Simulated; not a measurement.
Input for the program (plane-wave DFT, PAW):

```yaml
crystal:
  lattice:
    - [4.1323648046, 0.0, 0.0]
    - [-2.0661824023, 3.5787328985, 0.0]
    - [0.0, 0.0, 7.0986965049]
  atoms:
    - { symbol: Sr, position: [0.0, 0.0, 0.0] }
    - { symbol: Zn, position: [0.6666666667, 0.3333333333, 0.370201411] }
    - { symbol: Zn, position: [0.3333333333, 0.6666666667, 0.629798589] }
    - { symbol: As, position: [0.6666666667, 0.3333333333, 0.7297594567] }
    - { symbol: As, position: [0.3333333333, 0.6666666667, 0.2702405433] }
basis:
  ecutwfc: 420
kpoints:
  mp_grid: { grid: [12, 12, 6] }
  band_path:
    path:
      - [[0.0, 0.0, 0.0], [0.5, 0.0, 0.0], [0.33333333, 0.33333333, 0.0], [0.0, 0.0, 0.0], [0.0, 0.0, 0.5], [0.5, 0.0, 0.5], [0.33333333, 0.33333333, 0.5], [0.0, 0.0, 0.5]]
      - [[0.5, 0.0, 0.5], [0.5, 0.0, 0.0]]
      - [[0.33333333, 0.33333333, 0.5], [0.33333333, 0.33333333, 0.0]]
    npoints: 14
hamiltonian:
  xc: lda
scf:
  occupations: { method: gaussian, width: 0.01 }
  n_extra_bands: 12
output:
  forces: true
  stress: true
  eigenvalues: true
  populations: true
  dos: { projected: true, de: 0.02, nscf_kmesh: { grid: [18, 18, 9] } }
  bader: true
  write_density: true
  write_potential: true
  elf: true
  volumetric_format: npy
```

Command:
```bash
dft run input.yaml --threads 2 --pin off --max-ram 5120MiB --backend cpu --events-out ev --progress --plain --runs-dir out
```

Theory: DFT LDA, scalar-relativistic, plane waves, PAW.

From the run's log, abridged (final results; tables in files aren't shown):

```
SCF 1 converged in 8 iterations: F = -19487.580866 eV  dr2 = 8.97e-9
SCF converged after 8 iterations
Free energy (F): -19487.580866 eV
Harris-Foulkes:  -19487.580866 eV  (|F-HF|=3.95e-9)
Internal energy: -19487.580866 eV  (E = F + TS)
E sigma→0 (E₀):  -19487.580866 eV
Fermi energy:    9.995015 eV
--- Per-component energies (eV) ---
  E_band       = -478.347133
  E_kinetic    = 721.876194
  E_local      = -8029.621688  (includes V_loc(G=0)·N_el)
  E_nonlocal   = 106.572997
  E_hartree    = 3769.187370
  E_xc         = -604.040055
  E_vxc        = -432.570635  (∫ρ·V_xc dr)
  E_paw        = -9615.366009  (= ΣΔE_a)
  E_vpaw       = -382.976159  (= ΣTr[D̂ρ^β])
  E_aug_tail   = -0.000684  (compensation charges beyond the density's cutoff)
  E_ewald      = -5843.747871
  E_core_change = 7.558878  (= ΣΔE_core)
  E_smearing   =  0.000000  (= −TS)
--- Forces (eV/Å), atoms counted from 1 ---
  atom   1  Sr     0.00000000     0.00000000     0.00000000
  atom   2  Zn     0.00000000     0.00000000    -0.00011111
  atom   3  Zn     0.00000000     0.00000000     0.00011111
  atom   4  As     0.00000000     0.00000000    -0.00059263
  atom   5  As     0.00000000     0.00000000     0.00059263
--- Stress (GPa, compression-positive) ---
        0.004503       0.000000       0.000000
        0.000000       0.004503       0.000000
        0.000000       0.000000      -0.049232
  P = ⅓ Tr σ = -0.0134 GPa (-0.134 kbar)
--- Band table (eV; the first three rows and the last of 100) ---
  k-point 0: bands = ["-25.3887", "-25.3887", "-25.3884", "-25.3884", "-25.3761", "-25.3755", "-25.3734", "-25.3734", "-25.3731", "-25.3731", "-25.2623", "-7.5395", "-7.2713", "-7.2713", "-2.5049", "-1.1944", "2.1085", "2.1085", "2.1632", "2.1632", "2.3901", "2.3901", "2.4350", "2.4787", "2.6065", "2.6065", "4.4001", "8.3920", "8.3920", "9.7361", "9.8342", "9.8342", "10.1556", "10.6802", "11.7571", "12.6836", "12.6836", "13.4301", "13.4301", "14.2299", "14.2299", "16.1125", "16.3820", "18.4905"]
  k-point 1: bands = ["-25.3887", "-25.3887", "-25.3884", "-25.3884", "-25.3761", "-25.3756", "-25.3734", "-25.3734", "-25.3731", "-25.3731", "-25.2623", "-7.5415", "-7.2713", "-7.2713", "-2.4400", "-1.2836", "2.1067", "2.1067", "2.1649", "2.1649", "2.3648", "2.3914", "2.3914", "2.4878", "2.6051", "2.6051", "4.6358", "8.4581", "8.4581", "8.9741", "9.6795", "9.6795", "10.1574", "11.2915", "11.9771", "12.7394", "12.7394", "13.4649", "13.4649", "14.4828", "14.4828", "15.5714", "16.9310", "17.8516"]
  k-point 2: bands = ["-25.3887", "-25.3887", "-25.3884", "-25.3884", "-25.3760", "-25.3756", "-25.3734", "-25.3734", "-25.3731", "-25.3731", "-25.2623", "-7.5456", "-7.2713", "-7.2713", "-2.2702", "-1.5011", "2.1032", "2.1032", "2.1682", "2.1682", "2.2653", "2.3939", "2.3939", "2.4907", "2.6023", "2.6023", "5.1691", "8.0152", "8.6492", "8.6492", "9.3359", "9.3359", "10.1675", "11.5063", "12.6783", "12.6783", "12.9152", "13.9267", "13.9267", "14.8138", "14.8138", "15.2258", "16.3505", "16.9771"]
  k-point 99: bands = ["-25.4054", "-25.3884", "-25.3883", "-25.3883", "-25.3762", "-25.3751", "-25.3751", "-25.3736", "-25.3733", "-25.3733", "-25.2208", "-7.4954", "-7.4954", "-7.4046", "-1.1064", "-1.1064", "2.2506", "2.2654", "2.2654", "2.3054", "2.3350", "2.3947", "2.3947", "2.5236", "2.7280", "2.7280", "4.5362", "4.5362", "5.8305", "6.8537", "7.7402", "7.7402", "11.7801", "11.7801", "14.1806", "14.4970", "14.6800", "14.6800", "15.8259", "15.8259", "16.2729", "17.0529", "17.0529", "17.3109"]
--- Löwdin populations: 5 sites ---
  site symbol q [e]
     0     Sr      8.4143
     1     Zn     10.8038
     2     Zn     10.8038
     3     As     16.6031
     4     As     16.6031
  spilling = 0.012060 (of n_electrons = 64.000000)
--- Bader charges: 5 sites ---
  site symbol charge [e]  shift [e]
     0     Sr      1.2936     0.0000
     1     Zn      0.4056     0.0024
     2     Zn      0.4056     0.0024
     3     As     -1.0525     0.0024
     4     As     -1.0524     0.0024
  estimated error of the sums over rays = 6.1e-4 e
```

The run converged.

The run took 59 s on 2 threads of Arm Neoverse V2 (shared host), peak memory 0.94 GiB.